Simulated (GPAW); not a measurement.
# Cu2O (Cuprite) (Pn-3m) in GPAW: further runs

The runs below take Cu2O (Cuprite) through band structure, equation of state, with PBE, revPBE+D3, OLYP, optB88-vdW.

Everything below comes from runs of GPAW 26.7.0. Logs are shortened: lines on timing, memory, paths and dates and some standing lists are left out, and cuts for length are marked. The log counts tension as positive stress, the text compression.

**The experiment to reproduce.**

From “Importance of surface oxygen vacancies for ultrafast hot carrier relaxation and transport in Cu2O”, 2021, arxiv:2103.03167, for a bulk crystal of Cu2O: band gap 2.17 eV (direct).

“Phonons, Nature of Bonding and Their Relation to Anomalous Thermal Expansion Behavior of M2O (M=Au, Ag, Cu)”, 2013, arxiv:1311.4701 quotes, for a bulk crystal of Cu2O: bulk modulus 112 GPa.

The results are compared with them further down.

### Step 1. Starting point

The structure is cubic, space group Pn-3m (No. 224). The conventional cell has a = 4.260 Å, b = 4.260 Å, c = 4.260 Å, α = 90.00°, β = 90.00°, γ = 90.00°. Cu (site symmetry -3m) has 2 O at 1.84 Å as nearest neighbours. O (site symmetry -43m) has 4 Cu at 1.84 Å as nearest neighbours.

### Step 2. Band structure, PBE

Input file run.py:

```python
from ase.dft.bandgap import bandgap
from ase.io import write
from ase.spacegroup import crystal
from gpaw import GPAW

# Cu 4b
# O 2a
atoms = crystal(['Cu', 'O'],
                basis=[[0.75, 0.25, 0.75],
                       [0.5, 0.5, 0.5]],
                spacegroup=224, setting=1,  # Pn-3m
                cellpar=[4.26, 4.26, 4.26, 90.0, 90.0, 90.0],
                primitive_cell=True)

calc = GPAW(mode='fd',
            h=0.16,
            xc='PBE',
            kpts={'size': (5, 5, 5), 'gamma': True},
            occupations={'name': 'fermi-dirac', 'width': 0.05},
            nbands=51,
            convergence={'density': 1e-05, 'energy': 1e-05},
            maxiter=150,
            txt='gpaw.txt')
atoms.calc = calc
energy = atoms.get_potential_energy()
forces = atoms.get_forces()
calc.write('gs.gpw')
write('result.traj', atoms)
print(f'Energy: {energy:.6f} eV')
print('Forces (eV/A):')
print(forces.round(4))
print('Fermi level:', round(calc.get_fermi_level(), 4), 'eV')
print(f'Gap: {bandgap(calc)[0]:.4f} eV, direct: {bandgap(calc, direct=True)[0]:.4f} eV')

path = atoms.cell.bandpath('GXMGRX,MR', npoints=60, eps=1e-4)
bs_calc = calc.fixed_density(kpts=path, symmetry='off', nbands=72,
                             convergence={'bands': 'CBM+6.0', 'eigenstates': 1e-6}, txt='bands.txt')
bs = bs_calc.band_structure()
bs.write('bs.json')
print(f'Gap on the path: {bandgap(bs_calc)[0]:.4f} eV')
```

Potentials or basis: GPAW PAW data sets (gpaw-data 1.2.1), fd.

Started as:

```
$ OMP_NUM_THREADS=1 python run.py
```

gpaw.txt:

```text
__  _  _
 | _ |_)|_||  |
 |__||  | ||/\| - 26.7.0

Input parameters:
  mode=FD(),
  convergence={'density': 1e-05, 'energy': 1e-05},
  h=0.16,
  kpts=MonkhorstPack(size=(5, 5, 5), gamma=True),
  maxiter=150,
  nbands=51,
  occupations=Occupations(name='fermi-dirac', width=0.05),
  xc=XC(name='PBE')

Diagonalizing LCAO Hamiltonian
Converting LCAO to fd mode
    .---------.
   /|         |
  / | Cu      |
 *  |         |
 |  |  O CuCu |
 |  .---------.
 | /Cu       /
 |/         /
 O---------*

Atoms  # Å, Bohr magnetons
|   | symbol |        x |        y |        z |    initial magnetic moments |
|---|--------|----------|----------|----------|-----------------------------|
| 0 |     Cu | 3.195000 | 1.065000 | 3.195000 | ( 0.0000,  0.0000,  0.0000) |
| 1 |     Cu | 1.065000 | 3.195000 | 3.195000 | ( 0.0000,  0.0000,  0.0000) |
| 2 |     Cu | 1.065000 | 1.065000 | 1.065000 | ( 0.0000,  0.0000,  0.0000) |
| 3 |     Cu | 3.195000 | 3.195000 | 1.065000 | ( 0.0000,  0.0000,  0.0000) |
| 4 |      O | 2.130000 | 2.130000 | 2.130000 | ( 0.0000,  0.0000,  0.0000) |
| 5 |      O | 0.000000 | 0.000000 | 0.000000 | ( 0.0000,  0.0000,  0.0000) |

Unit cell  # Å
| periodic |        x |        y |        z |  lengths |    angles |
|----------|----------|----------|----------|----------|-----------|
|      yes | 4.260000 | 0.000000 | 0.000000 | 4.260000 | 90.000000 |
|      yes | 0.000000 | 4.260000 | 0.000000 | 4.260000 | 90.000000 |
|      yes | 0.000000 | 0.000000 | 4.260000 | 4.260000 | 90.000000 |

Number of symmetries: 24
Symmetry operations  # r_c * U_cc + t_c -> r_c
|    | kind |            matrix            |
|----|------|------------------------------|
|  0 |  E   |  1, 0, 0,  0, 1, 0,  0, 0, 1 |
|  1 |  σ   |  1, 0, 0,  0, 0, 1,  0, 1, 0 |
|  2 |  σ   |  1, 0, 0,  0, 0,-1,  0,-1, 0 |
|  3 |  C2  |  1, 0, 0,  0,-1, 0,  0, 0,-1 |
|  4 |  σ   |  0, 1, 0,  1, 0, 0,  0, 0, 1 |
|  5 |  C3  |  0, 1, 0,  0, 0, 1,  1, 0, 0 |
|  6 |  C3  |  0, 1, 0,  0, 0,-1, -1, 0, 0 |
|  7 |  S4  |  0, 1, 0, -1, 0, 0,  0, 0,-1 |
|  8 |  C3  |  0, 0, 1,  1, 0, 0,  0, 1, 0 |
|  9 |  σ   |  0, 0, 1,  0, 1, 0,  1, 0, 0 |
| 10 |  S4  |  0, 0, 1,  0,-1, 0, -1, 0, 0 |
| 11 |  C3  |  0, 0, 1, -1, 0, 0,  0,-1, 0 |
| 12 |  C3  |  0, 0,-1,  1, 0, 0,  0,-1, 0 |
| 13 |  σ   |  0, 0,-1,  0, 1, 0, -1, 0, 0 |
| 14 |  S4  |  0, 0,-1,  0,-1, 0,  1, 0, 0 |
| 15 |  C3  |  0, 0,-1, -1, 0, 0,  0, 1, 0 |
| 16 |  S4  |  0,-1, 0,  1, 0, 0,  0, 0,-1 |
| 17 |  C3  |  0,-1, 0,  0, 0, 1, -1, 0, 0 |
| 18 |  C3  |  0,-1, 0,  0, 0,-1,  1, 0, 0 |
| 19 |  σ   |  0,-1, 0, -1, 0, 0,  0, 0, 1 |
| 20 |  C2  | -1, 0, 0,  0, 1, 0,  0, 0,-1 |
| 21 |  S4  | -1, 0, 0,  0, 0, 1,  0,-1, 0 |
| 22 |  S4  | -1, 0, 0,  0, 0,-1,  0, 1, 0 |
| 23 |  C2  | -1, 0, 0,  0,-1, 0,  0, 0, 1 |

BZ-sampling:
  Number of BZ points: 125
  Number of IBZ points: 10

  Monkhorst-Pack size: [5, 5, 5]
  Monkhorst-Pack shift: [0, 0, 0]

K-points  # in reciprocal-cell coordinates
|   |                                coordinates |     weight |
|---|--------------------------------------------|------------|
| 0 | (  0.00000000,   0.00000000,   0.00000000) | 0.00800000 |
| 1 | (  0.20000000,   0.00000000,   0.00000000) | 0.04800000 |
| 2 | (  0.20000000,   0.20000000,   0.00000000) | 0.09600000 |
| 3 | (  0.20000000,   0.20000000,   0.20000000) | 0.06400000 |
| 4 | (  0.40000000,   0.00000000,   0.00000000) | 0.04800000 |
| 5 | (  0.40000000,   0.20000000,   0.00000000) | 0.19200000 |
| 6 | (  0.40000000,   0.20000000,   0.20000000) | 0.19200000 |
| 7 | (  0.40000000,   0.40000000,   0.00000000) | 0.09600000 |
| 8 | (  0.40000000,   0.40000000,   0.20000000) | 0.19200000 |
| 9 | (  0.40000000,   0.40000000,   0.40000000) | 0.06400000 |

Uniform wave function grid shape: (np.int64(28), np.int64(28), np.int64(28))
Spin-components: 1 (collinear spins)
Bands:           51
Projectors:      34
Spin-degeneracy: 2
Datatype:        complex128

Parallelization:
  kpt:    1
  domain: 1
  band:   1

Density:
  Valence electrons: 56.0
  Components: 1
  Grid points: [28 28 28]
  Charge: 0.0  # |e|

Potential:
  Grid points: [28 28 28]

species:
  Cu:
    name:    Copper
    Z:       29.0
    valence: 11
    core:    18
    charge:  0.0  # [|e|]
    compensation charges:
      type: gauss
      rc: 0.33  # [Å]
      lmax: 2
    cutoffs:
      filter: 2.06  # [Å]
      core: 2.43  # [Å]
    projectors
    | kind |    occ | energy [eV] | rcut [Å] |
    |------|--------|-------------|----------|
    |   4s |  1.000 |      -4.609 |    1.164 |
    |   4p |  0.000 |      -0.698 |    1.164 |
    |   3d | 10.000 |      -5.039 |    1.058 |
    |    s |        |      22.603 |    1.164 |
    |    p |        |      26.513 |    1.164 |
    |    d |        |      22.172 |    1.058 |

    Using partial waves for Cu as LCAO basis

  O:
    name:    Oxygen
    Z:       8.0
    valence: 6
    core:    2
    charge:  0.0  # [|e|]
    compensation charges:
      type: gauss
      rc: 0.21  # [Å]
      lmax: 2
    cutoffs:
      filter: 1.17  # [Å]
      core: 0.83  # [Å]
    projectors
    | kind |    occ | energy [eV] | rcut [Å] |
    |------|--------|-------------|----------|
    |   2s |  2.000 |     -23.961 |    0.688 |
    |   2p |  4.000 |      -9.029 |    0.598 |
    |    s |        |       3.251 |    0.688 |
    |    p |        |      18.182 |    0.598 |
    |    d |        |       0.000 |    0.619 |

    Using partial waves for O as LCAO basis

Reference energy: -184167.511967  # eV

eigensolver:
  PPCG
  Converge bands: occupied
  niter=2

density mixing:
  MSR1-Mixer
  Pratt-step length: 0.05
  Maximum mixing coefficient: 0.75
  Old densities: 10
  SVD Regularization: 0.005
  Good broyden scale: 1.0
  Trust region scale: 1.0
  Backstep threshold: 4.0
  History deletion threshold: 6.0
  Fourier metric: weight=20.0, sigma=0.015

occupation numbers:
  Fermi-Dirac:
    width: 0.0500  # eV

FastPoissonSolver using
    Stencil: 6*3+1=19 point O(h^6) finite-difference Laplacian
    FFT axes: [np.int64(0), np.int64(1), np.int64(2)]
    FST axes: []

xc functional:
  name: PBE with 2 nearest neighbor stencil
interpolation: tri-quintic # 5. degree polynomial

convergence criteria:
[... 6 lines left out ...]
|iter     | |      energy | eigst |  dens |
|---------|-|-------------|-------|-------|
|iter:   1| |  -33.527339 | +0.79 |       |
|iter:   2| |  -31.219194 | -0.40 | -0.98 |
|iter:   3| |  -27.693944 | -0.17 | -1.08 |
|iter:   4| |  -27.639604 | -1.33 | -1.71 |
|iter:   5| |  -27.611134 | -2.21 | -1.89 |
|iter:   6| |  -27.610667 | -2.86 | -2.58 |
|iter:   7| |  -27.610714c| -3.69 | -3.14 |
|iter:   8| |  -27.610717c| -4.11 | -3.59 |
|iter:   9| |  -27.610720c| -4.72 | -4.13 |
|iter:  10| |  -27.610721c| -5.16 | -4.40 |
|iter:  11| |  -27.610721c| -5.67 | -4.73 |
|iter:  12| |  -27.610721c| -6.11 | -5.32c|
|iter:  13| |  -27.610721c| -6.63 | -5.81c|
|iter:  14| |  -27.610721c| -7.11 | -6.07c|
|iter:  15| |  -27.610721c| -7.48c| -6.28c|

Converged in 15 steps
Energy contributions relative to reference atoms: (reference = -184167.511967)

Energy contributions:
  Kinetic:          -8.073459
  Coulomb:          -2.208385
  Zero:              1.009018
  External:          0.000000
  Xc:              -18.337842
  Entropy:          -0.000105
  Spinorbit:         0.000000
  ----------------------------
  Free energy:     -27.610774
  Extrapolated:    -27.610721

dipole moment: (-11.941177, -11.941177, -11.941177)  # |e|*Ang

Fermi level: 5.662
Eigenvalues  # (at kpt = [0.000, 0.000, 0.000])
| band index |      eig [eV] | occ [0-2] |
|------------|---------------|-----------|
|          0 |       -14.769 |     2.000 |
|        ... |               |           |
|         20 |         3.580 |     2.000 |
|         21 |         3.580 |     2.000 |
|         22 |         3.774 |     2.000 |
|         23 |         3.774 |     2.000 |
|         24 |         3.774 |     2.000 |
|         25 |         5.348 |     1.996 |
|         26 |         5.348 |     1.996 |
|         27 |         5.348 |     1.996 |
|         28 |         5.895 |     0.019 |
|         29 |         6.579 |     0.000 |
|         30 |         6.579 |     0.000 |
|         31 |        13.289 |     0.000 |
|         32 |        13.289 |     0.000 |
|         33 |        13.289 |     0.000 |
|         34 |        14.668 |     0.000 |
|         35 |        14.668 |     0.000 |
|        ... |               |           |
|         50 |        30.389 |     0.000 |

Gap: 0.547 eV
Transition (v -> c):
  (s=0, k=0, n=27, [0.00, 0.00, 0.00]) -> (s=0, k=0, n=28, [0.00, 0.00, 0.00])
No difference between direct/indirect transitions

Forces  # eV/Ang
|        x |        y |        z |
|----------|----------|----------|
|  0.00000 | -0.00000 |  0.00000 |  # Cu   0
| -0.00000 |  0.00000 |  0.00000 |  # Cu   1
| -0.00000 | -0.00000 | -0.00000 |  # Cu   2
|  0.00000 |  0.00000 | -0.00000 |  # Cu   3
|  0.00000 |  0.00000 |  0.00000 |  # O    4
|  0.00000 |  0.00000 |  0.00000 |  # O    5

# Writing to gs.gpw (mode='')
```

Wall time 22 min (1 thread of Intel Xeon Platinum 8375C at 2.90GHz (Ice Lake), shared host); peak memory 2.5 GiB.

Results:

```
Free energy             : -27.6108 eV
Band gap on the k mesh  : 0.55 eV, direct
Band gap along the path : 0.55 eV, direct
```

Levels at the corners of the path, in eV from the valence-band top:
```csv
point,band 24,band 25,band 26,band 27,band 28,band 29,band 30,band 31,band 32,band 33
Γ,-1.57,-1.57,0.00,0.00,0.00,0.55,1.23,1.23,7.94,7.94
X,-1.69,-1.20,-1.20,-0.39,-0.39,2.27,2.27,4.23,4.23,7.42
M,-1.48,-1.22,-1.22,-0.66,-0.66,1.92,1.92,3.86,3.86,6.81
Γ,-1.57,-1.57,0.00,0.00,0.00,0.55,1.23,1.23,7.94,7.94
R,-1.63,-0.98,-0.57,-0.57,-0.57,2.45,2.45,2.45,4.90,4.90
X,-1.69,-1.20,-1.20,-0.39,-0.39,2.27,2.27,4.23,4.23,7.42
M,-1.48,-1.22,-1.22,-0.66,-0.66,1.92,1.92,3.86,3.86,6.81
R,-1.63,-0.98,-0.57,-0.57,-0.57,2.45,2.45,2.45,4.90,4.90
```

Caveat: the real-space grid adds noise to forces.

[end of part 1 of 2]
